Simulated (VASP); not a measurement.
# ZrN: equation of state with PBE

Crystal: ZrN.

```
Zr N
1.0
     3.20902    0.00000    0.00000
    -1.60451    2.77909    0.00000
     0.00000    0.00000    5.51692
Zr N
2 2
Direct
  0.33333 0.66667 0.25473
  0.66667 0.33333 0.74527
  0.00000 0.00000 0.50000
  0.00000 0.00000 0.00000
```

The cell comes from a database or a generator and needn't be the stable form of this composition.

- Program: VASP 6.6.1
- Task: equation of state
- Functional: PBE
- Potentials or basis: VASP PAW PBE potentials, release 64 (Zr_sv, N)
- Cutoff: 520 eV
- k mesh: 10 × 10 × 5
- Occupations: fermi-dirac, width 0.05 eV
- Spin: no spin polarisation

| Property | Result |
| --- | --- |
| Equilibrium volume | 12.15 Å³/atom |
| Bulk modulus at fixed shape and positions | 244 GPa |
| Pressure derivative of the bulk modulus | 4.3 |

Energy against volume, from the lowest point:
| volume (Å³/atom) | energy (meV/atom) |
| --- | --- |
| 11.562 | 22.87 |
| 11.808 | 7.02 |
| 12.054 | 0.00 |
| 12.300 | 0.89 |
| 12.546 | 8.91 |
| 12.792 | 23.33 |
| 13.038 | 43.51 |

All runs of the series together: 5.7 min on 1 thread of Intel(R) Xeon(R) Platinum 8488C (Sapphire Rapids) (shared host).

Caveat: the cell was scaled at fixed shape and fractional positions, which overstates the stiffness of a crystal with free parameters, most of all of layers and chains.
